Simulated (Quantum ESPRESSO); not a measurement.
# CaMn2P2 under changes of volume

One of the cells (16.913 Å³/atom); the others are scaled copies at fixed shape and fractional positions:

```
Mn Ca P
1.0
     3.79455    0.00000    0.00000
    -1.89728    3.28618    0.00000
     0.00000    0.00000    6.78174
Mn Ca P
2 1 2
Direct
  0.66667 0.33333 0.38335
  0.33333 0.66667 0.61665
  0.00000 0.00000 0.00000
  0.33333 0.66667 0.28199
  0.66667 0.33333 0.71801
```

The cell is a database's computed one.

* Program: Quantum ESPRESSO 7.5
* Functional: PBE
* Potentials or basis: SSSP 1.3 efficiency PBE
* Cutoff: 884 eV
* Density cutoff: 10612 eV
* k mesh: 7 × 7 × 3
* Occupations: fermi-dirac, width 0.05 eV
* Spin: collinear spin, ferromagnetic start
* Starting moments: [4.0, 4.0, 0.0, 0.0, 0.0] μB

| volume (Å³/atom) | energy over the lowest point (meV/atom) | pressure (GPa) | moment (μB per cell) | largest force (eV/Å) |
| --- | --- | --- | --- | --- |
| 15.898 | 19.80 | 6.5 | 3.49 | 0.332 |
| 16.237 | 8.47 | 4.2 | 3.71 | 0.251 |
| 16.575 | 1.82 | 1.9 | 3.84 | 0.141 |
| 16.913 | 0.00 | -0.1 | 3.97 | 0.026 |
| 17.251 | ? | ? | ? | ? |
| 17.590 | 7.11 | -3.3 | 4.32 | 0.163 |
| 17.928 | 15.38 | -4.7 | 4.44 | 0.247 |

What does the run at 17.251 Å³/atom give?

Energy over the lowest point 2.09 meV/atom; pressure -1.8 GPa; moment 4.15 μB per cell; largest force 0.077 eV/Å.

Worked out: A Birch-Murnaghan fit of order 3 (a polynomial in V^(-2/3)) to the other rows has its minimum at 16.91 Å³/atom with B0 = V·E''(V) = 92 GPa and B' = 5.4 at fixed shape and positions, which overstates the stiffness. It gives 1.81 meV/atom at 17.251 Å³/atom, against the run's 2.09, and -dE/dV = -1.7 GPa, against -1.8. A parabola through the other rows of the moment, of slope 0.448 μB per Å³/atom there, gives 4.15 μB, against the run's 4.15.

Energies are extrapolated to zero smearing.

Caveats: only a ferromagnetic start was run, and an antiferromagnetic order may lie lower in energy.

Run times: 7 timed runs behind this (PBE single point; inputs of 5 atoms) needed 3 to 3.3 min of wall time each (median 3.1 min), on 2 MPI ranks of Arm Neoverse V1. Launch command: `OMP_NUM_THREADS=1 mpirun -n 2 pw.x -nk 2 -in pw.in > pw.out`. The hosts were shared with other jobs.
